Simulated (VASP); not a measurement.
TiNCl:

```xyz
6
Lattice="3.2580 0.0000 0.0000 0.0000 3.9370 0.0000 0.0000 0.0000 7.8030" Properties=species:S:1:pos:R:3 pbc="T T T"
Ti    1.6290    0.0000    7.0227
Ti    0.0000    1.9685    0.7803
Cl    0.0000    0.0000    5.2280
Cl    1.6290    1.9685    2.5750
N     0.0000    0.0000    0.3901
N     1.6290    1.9685    7.4128
```

Program: VASP 6.6.1. Alike in all runs: level PBE; no spin polarisation; cell as given; k mesh 8 × 7 × 4. Hardware: 1 thread of Intel(R) Xeon(R) 6975P-C (Granite Rapids) (shared host).

Order these runs on this cell by their wall time, lowest first.
A. task band structure; potentials or basis VASP PAW PBE potentials, release 64 (Ti_sv, Cl, N_s); cutoff (eV) 400; smearing fermi-dirac 0.05 eV
B. task single point; potentials or basis VASP PAW PBE potentials, release 64 (Ti_sv, Cl, N); cutoff (eV) 520; smearing gaussian 0.015 eV
C. task band structure; potentials or basis VASP PAW PBE potentials, release 64 (Ti_sv, Cl_h, N_h); cutoff (eV) 900; smearing fermi-dirac 0.05 eV

B (66 s), A (200 s), C (770 s).
